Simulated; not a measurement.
# Structure relaxation of Sn4Pt

These are results of DFT PBE, scalar-relativistic, plane waves, PAW, not measurements. Cutoff 420 eV, Γ-centred k mesh, Gaussian smearing, no spin polarisation in the final step.

The start is a database structure of Sn4Pt, space group Ccce (No. 68).

```yaml
crystal:
  lattice:
    - [3.21300, -5.69050, 0.00000]
    - [3.21300, 5.69050, 0.00000]
    - [0.00000, 0.00000, 6.39700]
  atoms:
    - { symbol: Sn, position: [0.20200, 0.45200, 0.17300] }
    - { symbol: Sn, position: [0.54800, 0.79800, 0.82700] }
    - { symbol: Sn, position: [0.70200, 0.95200, 0.32700] }
    - { symbol: Sn, position: [0.04800, 0.29800, 0.67300] }
    - { symbol: Sn, position: [0.29800, 0.04800, 0.32700] }
    - { symbol: Sn, position: [0.95200, 0.70200, 0.67300] }
    - { symbol: Sn, position: [0.79800, 0.54800, 0.17300] }
    - { symbol: Sn, position: [0.45200, 0.20200, 0.82700] }
    - { symbol: Pt, position: [0.00000, 0.00000, 0.00000] }
    - { symbol: Pt, position: [0.50000, 0.50000, 0.50000] }
```

Steps on the 4×4×4 mesh (10 atoms). 5 of 5 steps are shown, and the free energy counts from the last. Trial steps that were taken back and renewals of the plane-wave basis can be among the rows.

```tsv
step	ΔF (meV/atom)	V (Å³/atom)	P (GPa)	largest force component (eV/Å)
1	34.1	23.39	5.89	0.409
2	18.3	25.91	-3.25	0.379
3	0.9	25.06	-0.53	0.046
4	0.5	24.88	-0.01	0.008
5	0.0	24.88	-0.02	0.008
```

A final relaxation ran on a 8×8×6 mesh. The relaxed crystal, Ccce (No. 68):

Space group Ccce:1 (No. 68). a = 6.533 Å, b = 11.672 Å, c = 6.503 Å, α = 90.00°, β = 90.00°, γ = 90.00°
| atom | site | symmetry | x | y | z |
| --- | --- | --- | --- | --- | --- |
| Sn | 16i | 1 | 0.3327 | 0.1255 | 0.1673 |
| Pt | 4a | 222 | 0.0000 | 0.0000 | 0.0000 |

```
Volume per atom          : 24.79 Å³
Density                  : 8.97 g/cm³
Energy over the elements : -0.27 eV/atom
Gap on the 8×8×6 mesh    : 0 eV (a metal)
```

Energies over the elements count from the elements' standard structures at the same level, with no empirical corrections.

The final run used a 8×8×6 mesh on its 10-atom cell and 0.10 eV smearing. The k mesh leaves about 4 meV/atom of noise in metals. Spin–orbit coupling is left out.

A structure relaxed within its symmetry needn't be a true minimum.

Cost: 3 runs of about 11 core-minutes in all, on Arm Neoverse V1 (shared hosts).